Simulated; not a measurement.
Input and command of a calculation (plane waves; scalar-relativistic PAW potentials unless the input names others):

```yaml
crystal:
  lattice:
    - [3.34606739, 0.0, 0.0]
    - [0.0, 3.34606739, 0.0]
    - [0.0, 0.0, 3.34606739]
  atoms:
    - { symbol: Li, position: [0.0, 0.0, 0.0] }
    - { symbol: Hg, position: [0.5, 0.5, 0.5] }
basis:
  ecutwfc: 500
  ecutrho_ratio: 2
kpoints:
  mp_grid: { grid: [12, 12, 12] }
hamiltonian:
  xc: r2scan
scf:
  occupations: { method: gaussian, width: 0.1 }
  max_iter: 75
output:
  forces: true
  eigenvalues: true
  stress: true
```

```bash
dft run input.yaml --threads 1 --pin off --max-ram 1331MiB --backend cpu --events-out ev --progress --plain --runs-dir out
```

Abridged log:
```
Warning: basis.ecutrho_ratio = 2 (ecutrho = 1000 eV) is below the records' recommended 2000 eV
settings of this run that can trade accuracy for cost: basis.ecutrho_ratio < 4. Do not mix this run's numbers with those of runs without the same settings; the input reference describes each key
Pseudopotentials: kind: paw
Pseudopotential: Li, paw, valence charge 3, recommended cutoff 500 eV (meta_gga)
Pseudopotential: Hg, paw, valence charge 20, recommended cutoff 500 eV (meta_gga)
Functional definition: r2SCAN
Crystal: 2 atoms, lattice volume = 37.463 Å³
Basis set: ecut = 500 eV, 949 PW (Γ), exchange–correlation on 96×96×96 points (64 copies of the dense FFT grid, shifted against one another)
Bands: 16, of which v1, the nominal top of the filled ones, is band 12 counted from 1 (11 counted from 0)
Symmetry: 48 space group operations
Space group: Pm-3m (ITA 221), of the structure as read, at distance tolerance 3.3e-5 Å
k-points: 84 of 1728
Initial density: superposition of atomic densities (neutral atoms: chi_scale 0, normalization atom), corrected by the library's trained network
Initial wavefunctions: pseudopotential atomic-orbital guess
Functional: x = r2scan, c = r2scan; τ floored in thin density (d = 2e-4 eV/Å³)
SCF iter   1: F=—  HF=-14033.682187 eV  |F-HF|=—  |Δ(HF+E_count)|=         —  Δρ=6.51e-3  dr2=1.45e-2  dr2_τ=4.11e-3  ethr=1.77e-3  ⟨swp⟩=5.7  Hψ=6461  notcnv=0
SCF iter   2: F=—  HF=-14033.702148 eV  |F-HF|=—  |Δ(HF+E_count)|=   2.00e-2  Δρ=3.32e-3  dr2=5.27e-3  dr2_τ=7.57e-5  ethr=6.31e-5  ⟨swp⟩=2.0  Hψ=2989  notcnv=0  defer=35
SCF iter   3: F=—  HF=-14033.701933 eV  |F-HF|=—  |Δ(HF+E_count)|=   2.15e-4  Δρ=8.43e-4  dr2=2.38e-4  dr2_τ=3.60e-5  ethr=2.29e-5  ⟨swp⟩=2.0  Hψ=2058  notcnv=0  defer=35
SCF iter   4: F=—  HF=-14033.701958 eV  |F-HF|=—  |Δ(HF+E_count)|=   2.50e-5  Δρ=1.80e-4  dr2=7.56e-6  dr2_τ=1.68e-6  ethr=1.04e-6  ⟨swp⟩=2.0  Hψ=1854  notcnv=0  defer=35
SCF iter   5: F=—  HF=-14033.701973 eV  |F-HF|=—  |Δ(HF+E_count)|=   1.50e-5  Δρ=5.65e-5  dr2=7.35e-7  dr2_τ=1.35e-7  ethr=3.29e-8  ⟨swp⟩=2.0  Hψ=1869  notcnv=0  defer=35
SCF iter   6: F=-14033.701974 eV  HF=-14033.701974 eV  |F-HF|=2.47e-8  |Δ(HF+E_count)|=   9.42e-7  Δρ=6.82e-6  dr2=1.78e-8  dr2_τ=2.49e-9  ethr=4.35e-10  ⟨swp⟩=7.6  Hψ=6105  notcnv=0
SCF 1 converged in 6 iterations: F = -14033.701974 eV  dr2 = 1.78e-8
SCF converged after 6 iterations
Free energy (F): -14033.701974 eV
Harris-Foulkes:  -14033.701974 eV  (|F-HF|=2.47e-8)
Internal energy: -14033.699212 eV  (E = F + TS)
E sigma→0 (E₀):  -14033.700593 eV
Entropy (-TS):   -0.002762 eV (-1.381 meV/atom)
Fermi energy:    10.504893 eV
--- Forces (eV/Å), atoms counted from 1 ---
  atom   1  Li     0.00000000     0.00000000     0.00000000
  atom   2  Hg     0.00000000     0.00000000     0.00000000
--- Stress (GPa, compression-positive) ---
       -1.445317       0.000000       0.000000
        0.000000      -1.445317       0.000000
        0.000000       0.000000      -1.445317
  P = ⅓ Tr σ = -1.4453 GPa (-14.453 kbar)
settings of this run that can trade accuracy for cost: basis.ecutrho_ratio < 4. Do not mix this run's numbers with those of runs without the same settings; the input reference describes each key
```

One setting here is unusual or wrong in general: a density cutoff too low for products of the waves, which reach up to 4 times the waves' cutoff (basis.ecutrho_ratio: not typed → 2). For this cell it did little harm to the result: the run converged in 6 SCF iterations (reference: 6) with an energy at zero smearing 0.24 meV/atom below the reference's, pressure -1.45 GPa, largest force 0.000 eV/Å, no gap on the mesh. A reference run from the same start on usual settings converged with pressure -1.47 GPa, largest force 0.000 eV/Å, no gap on the mesh.

Of two timed runs behind this (inputs of 2 atoms), the shorter took 9.1 s of wall time and the longer 13 s, on one thread (processor not recorded). Of these: r2SCAN single point, 9.1 s. The program was a development build.
